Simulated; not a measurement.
# LaI under several functionals and dispersion corrections (calculated)

Starting cell:

Space group P6_3/mmc (No. 194). a = 3.938 Å, b = 3.938 Å, c = 9.667 Å, α = 90.00°, β = 90.00°, γ = 120.00°
```
atom  site  symmetry       x       y       z
  La    2a      -3m.  0.0000  0.0000  0.0000
   I    2c      -6m2  0.3333  0.6667  0.2500
```

Plane waves and PAW, scalar-relativistic (no spin–orbit coupling), 8×8×4 k-mesh. No spin polarisation. In the setting of the table the starting cell (space group P6_3/mmc) has 3.938 × 3.938 × 9.667 Å, angles 90.0 / 90.0 / 120.0°. Each functional was followed to zero pressure with shape and atoms relaxed, then fitted over four more volumes within ±4 % of it.

Q: Order the functionals by equilibrium volume, smallest first.
A. r2SCAN + D4
B. BLYP
C. revPBE
D. r2SCAN + rVV10
E. RPBE + D4

A: E (31.84 Å³/atom), D (32.84 Å³/atom), A (33.12 Å³/atom), C (34.27 Å³/atom), B (36.44 Å³/atom).

Q: What are the cells and stiffnesses?

A: 
```
    functional  V0 (Å³/atom)                                                   cell  B0 (GPa)  B′ from the pressures               gap on the mesh  cutoff (eV)
        revPBE         34.27   4.010 × 4.010 × 9.842 Å, angles 90.0 / 90.0 / 120.0°        37                    5.0  zero (metallic on this mesh)          420
          BLYP         36.44  4.078 × 4.078 × 10.120 Å, angles 90.0 / 90.0 / 120.0°        33                    5.3  zero (metallic on this mesh)          420
r2SCAN + rVV10         32.84   3.945 × 3.945 × 9.741 Å, angles 90.0 / 90.0 / 120.0°        47                    4.5  zero (metallic on this mesh)          500
   r2SCAN + D4         33.12   3.958 × 3.958 × 9.762 Å, angles 90.0 / 90.0 / 120.0°        46                    4.6  zero (metallic on this mesh)          500
     RPBE + D4         31.84   3.891 × 3.891 × 9.710 Å, angles 90.0 / 90.0 / 120.0°        45                    4.7  zero (metallic on this mesh)          420
```

The volumes span 14.4 %, from RPBE + D4 to BLYP. The stiffness doesn't follow the volume steadily: stiffest r2SCAN + rVV10 (47 GPa at 32.84 Å³/atom), softest BLYP (33 GPa at 36.44 Å³/atom), yet r2SCAN + rVV10 is stiffer than RPBE + D4 in a larger cell (47 against 45 GPa).

Points behind the fit for revPBE:

| V (Å³/atom) | E − Emin (meV/atom) | P (GPa) |
| --- | --- | --- |
| 32.887 | 6.92 | 1.68 |
| 33.572 | 1.68 | 0.79 |
| 34.257 | 0.00 | 0.00 |
| 34.942 | 1.41 | -0.70 |
| 35.628 | 5.69 | -1.32 |

The three dispersion-corrected treatments give smaller, stiffer cells than revPBE and BLYP. Attraction involving the large, polarisable iodide ions is a plausible reason, although the underlying functionals change as well. The closest comparison is revPBE with RPBE + D4, since their exchange forms are closely related: the volume falls from 34.27 to 31.84 Å³/atom, which suggests that D4 supplies much of the contraction. That contraction is proportionally larger in the basal plane than along c, so it isn't simply the closing of a weakly bound interlayer gap. RPBE + D4 breaks the otherwise regular link between smaller volume and greater stiffness, so bond length alone doesn't fix the compressibility.

The metallic result from every functional fits the electron count. Iodide takes only one of lanthanum's three valence electrons, leaving two for La–La bonding and conduction states, probably mainly of La 5d character. LaI is therefore better viewed as an electron-rich metallic iodide than as a simple closed-shell salt. These results don't establish its stability against disproportionation into lanthanum metal and a higher iodide.

Timing: 30 of the runs behind this (inputs of 4 atoms) needed 3.4 to 16 s of wall time each (median 5.7 s), on 4 threads of Intel Xeon Platinum 8559C (Emerald Rapids). Of these: revPBE fixed-volume relaxation (6 runs), 4 to 6.3 s each; BLYP fixed-volume relaxation (6 runs), 4.3 to 6.8 s each. Launch command: `dft run input.yaml --threads 4 --pin off --max-ram 6144MiB --backend cpu --events-out ev --progress --plain --runs-dir out`. Each time covers all that its run computed. The hosts were shared, so the times are rough. The program was a development build.
